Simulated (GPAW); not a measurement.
ZnS:

```
CELL_PARAMETERS angstrom
0.00000 2.70200 2.70200
2.70200 0.00000 2.70200
2.70200 2.70200 0.00000
ATOMIC_POSITIONS crystal
Zn 0.75000 0.75000 0.75000
S 0.00000 0.00000 0.00000
```

| Property | Result |
| --- | --- |
| Program | GPAW 26.7.0 |
| Task | relaxation of cell and atoms |
| Functional | LDA |
| Potentials or basis | the program's PAW data sets (release 1.2.1) made for this functional |
| Cutoff | 600 eV |
| Basis | pw |
| k mesh | 9 × 9 × 9 |
| Occupations | fermi-dirac, width 0.05 eV |
| Spin | no spin polarisation |

At the start: pressure -4.9 GPa; volume 19.73 Å³/atom.

How do energy, volume and symmetry change on relaxing?

Over 3 steps the energy falls by 19.7 meV/atom and the volume is 18.40 Å³/atom (-6.7 %); space group F-43m (No. 216, to 0.05 Å).

Step by step:
| step | energy change (eV) | largest force (eV/Å) | pressure (GPa) | volume (Å³) |
| --- | --- | --- | --- | --- |
| 1 | 0.0000 | 0.0000 | -4.92 | 39.45 |
| 2 | -0.0141 | 0.0000 | -4.05 | 38.95 |
| 3 | -0.0393 | 0.0000 | 0.40 | 36.80 |

Final structure:
```yaml
crystal:
  lattice:
    - [0.00000, 2.63995, 2.63995]
    - [2.63995, 0.00000, 2.63995]
    - [2.63995, 2.63995, 0.00000]
  atoms:
    - { symbol: Zn, position: [0.75000, 0.75000, 0.75000] }
    - { symbol: S, position: [0.00000, 0.00000, 0.00000] }
```

Caveat: the real-space grid changes only in steps as the cell moves.

Run time: the LDA cell relaxation behind this (2 atoms in its input) took 55 s of wall time on one thread of Arm Neoverse V1. The host was shared with other jobs, which can slow a run.
